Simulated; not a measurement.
Wanted: the native input for a run.

```
Task                : relaxation of cell and atoms
Functional          : revPBE
Potentials or basis : built-in PAW
Cutoff              : 420 eV (not typed: the program's choice for these potentials)
k mesh              : 8 × 8 × 8
Occupations         : fermi-dirac, width 0.05 eV
Spin                : collinear spin, ferromagnetic start
Starting moments    : [0.0, 0.0, 0.0, 0.0, 4.0] μB
```

The system is MnAu4.

```
Au Mn
1.0
    -3.26528    3.26528    2.00106
     3.26528   -3.26528    2.00106
     3.26528    3.26528   -2.00106
Au Mn
4 1
Direct
  0.60154 0.20461 0.80616
  0.79539 0.60154 0.39693
  0.20461 0.39846 0.60307
  0.39846 0.79539 0.19384
  0.00000 0.00000 0.00000
```

The cell is a database's computed one.

These files were run (other wordings do the same):

input.yaml

```yaml
crystal:
  lattice:
    - [-3.2652766479, 3.2652766479, 2.0010586799]
    - [3.2652766479, -3.2652766479, 2.0010586799]
    - [3.2652766479, 3.2652766479, -2.0010586799]
  atoms:
    - { symbol: Au, position: [0.601544965, 0.204611735, 0.8061567] }
    - { symbol: Au, position: [0.795388265, 0.601544965, 0.39693323] }
    - { symbol: Au, position: [0.204611735, 0.398455035, 0.60306677] }
    - { symbol: Au, position: [0.398455035, 0.795388265, 0.1938433] }
    - { symbol: Mn, position: [0.0, 0.0, 0.0], spin: 4.0 }
hamiltonian:
  xc: revpbe
  pseudopotentials: { kind: paw }
magnetization:
  spin_polarized: true
kpoints:
  mp_grid: { grid: [8, 8, 8] }
scf:
  occupations: { method: fermi_dirac, width: 0.05 }
output:
  forces: true
  stress: true
relax:
  f_tol: 0.01
  max_steps: 40
  cell: { stress_tol: 0.05 }
```

Potentials or basis: built-in PAW.

Launch:

```bash
$ dft run input.yaml --threads 2 --pin off --max-ram 5632MiB --backend cpu --events-out ev --progress --plain --runs-dir out
```

It gave:

```yaml
Relaxed_volume: 17.72 Å³/atom
Relaxed_cell: a = 5.096 Å, b = 5.096 Å, c = 5.096 Å, α = 99.08°, β = 99.08°, γ = 133.17°
Space_group_after_relaxing_to_0.05_Å: I4/m (No. 87)
Energy_gained_by_relaxing: 9.5 meV/atom
Ionic_steps: 5
Pressure_after_relaxing: 0.0 GPa
Largest_force_after_relaxing: 0.007 eV/Å
Net_moment: 4.24 μB per cell
Absolute_moment: 4.61 μB per cell
Site_moments: Au +0.02; Mn +4.12 μB
```

Caveat: the plane-wave basis is chosen anew once the cell has moved, so the energies of steps on either side of that aren't comparable; the PAW data sets come from PBE, with cores solved anew for the run's functional, which leaves a small shift of forces and pressure.

It took 2.6 min on 2 threads of Intel(R) Xeon(R) Platinum 8259CL CPU @ 2.50GHz (Skylake/Cascade Lake), on a shared host, peak memory 0.85 GiB.
